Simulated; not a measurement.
**NaH under changes of volume**

One of the cells (14.527 Å³/atom); the others are scaled copies at fixed shape and fractional positions:

```
Na H
1.0
     0.00000    2.44000    2.44000
     2.44000    0.00000    2.44000
     2.44000    2.44000    0.00000
Na H
1 1
Direct
  0.00000 0.00000 0.00000
  0.50000 0.50000 0.50000
```

| Property | Result |
| --- | --- |
| Program | unnamed code |
| Functional | r2SCAN |
| Potentials or basis | all-electron LAPW, scalar-relativistic |
| Cutoff | 153 eV (chosen from the basis error) |
| Basis error allowed | 0.001 eV/atom |
| k mesh | 9 × 9 × 9 |
| Occupations | fermi-dirac, width 0.05 eV |
| Spin | no spin polarisation |

```csv
volume (Å³/atom),energy over the lowest point (meV/atom),pressure (GPa),gap on the mesh (eV)
13.655,0.00,0.2,4.73
13.946,?,?,?
14.236,1.09,-0.8,4.65
14.527,2.87,-1.2,4.61
14.817,5.37,-1.6,4.57
15.108,8.53,-1.9,4.53
15.398,12.28,-2.2,4.49
```

Q: What does the run at 13.946 Å³/atom give?

A: Energy over the lowest point 0.10 meV/atom; pressure -0.3 GPa; gap on the mesh 4.69 eV.

Worked out: A Birch-Murnaghan fit of order 3 (a polynomial in V^(-2/3)) to the other rows has its minimum at 13.77 Å³/atom with B0 = V·E''(V) = 24 GPa and B' = 3.6. It gives 0.11 meV/atom at 13.946 Å³/atom, against the run's 0.10, and -dE/dV = -0.3 GPa, against -0.3. A straight line through the other rows of the gap, of slope -2 eV per unit of ln V, gives 4.69 eV, against the run's 4.69.

Energies are extrapolated to zero smearing.

Caveats: an odd mesh through Γ misses points on the zone boundary, where band edges often lie.

Timing: 7 timed runs behind this (r2SCAN single point; inputs of 2 atoms) took 1.4 to 2.2 s of wall time each (median 1.7 s), on one thread of Intel Xeon 6975P-C (Granite Rapids). Launch command: `dft run input.yaml --threads 1 --pin off --max-ram 3072MiB --backend cpu --events-out ev --progress --plain --runs-dir out`. The hosts were shared, and the program was a development build.
